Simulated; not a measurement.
A plane-wave DFT run (scalar-relativistic PAW potentials unless the input names others): input and command.

```yaml
crystal:
  lattice:
    - [2.4862897771, 0.0, 0.0]
    - [-1.2431448885, 2.1531901081, 0.0]
    - [0.0, 0.0, 8.150483595]
  atoms:
    - { symbol: Ni, position: [0.0, 0.0, 0.0], spin: 0.73 }
    - { symbol: Ni, position: [0.3333333333, 0.6666666667, 0.25], spin: 0.75 }
    - { symbol: Ni, position: [0.0, 0.0, 0.5], spin: 0.73 }
    - { symbol: Ni, position: [0.6666666667, 0.3333333333, 0.75], spin: 0.75 }
basis:
  ecutwfc: 420
kpoints:
  mp_grid: { grid: [21, 21, 6] }
hamiltonian:
  xc: lda+u
scf:
  occupations: { method: gaussian, width: 0.1 }
  max_iter: 50
output:
  forces: true
  eigenvalues: true
  stress: true
magnetization:
  spin_polarized: true
```

```bash
dft run input.yaml --threads 1 --pin off --max-ram 2560MiB --backend cpu --events-out ev --progress --plain --runs-dir out
```

What is wrong with this input?

The program refuses it, because of an unknown functional (hamiltonian.xc: "pbe" → "lda+u"). With the sound run's settings it is accepted.

Abridged log:
```
Error: YAML parse error: error: line 16 column 7: hamiltonian.xc: unknown variant `lda+u`, expected one of `lda`, `lda-pw`, `pw92`, `pbe`, `pbesol`, `rpbe`, `revpbe`, `blyp`, `pbe0`, `revpbe0`, `b3lyp`, `b3lyp5`, `hse06`, `wpbeh`, `hiss`, `lc_wpbe`, `cam_b3lyp`, `hf`, `r2scan`, `r2scanh`, `r2scan0`, `r2scan50`
  --> <input>:16:7
   |
14 |   mp_grid: { grid: [21, 21, 6] }
15 | hamiltonian:
16 |   xc: lda+u
   |       ^ hamiltonian.xc: unknown variant `lda+u`, expected one of `lda`, `lda-pw`, `pw92`, `pbe`, `pbesol`, `rpbe`, `revpbe`, `blyp`, `pbe0`, `revpbe0`, `b3lyp`, `b3lyp5`, `hse06`, `wpbeh`, `hiss`, `lc_wpbe`, `cam_b3lyp`, `hf`, `r2scan`, `r2scanh`, `r2scan0`, `r2scan50`
17 | scf:
18 |   occupations: { method: gaussian, width: 0.1 }
   |
```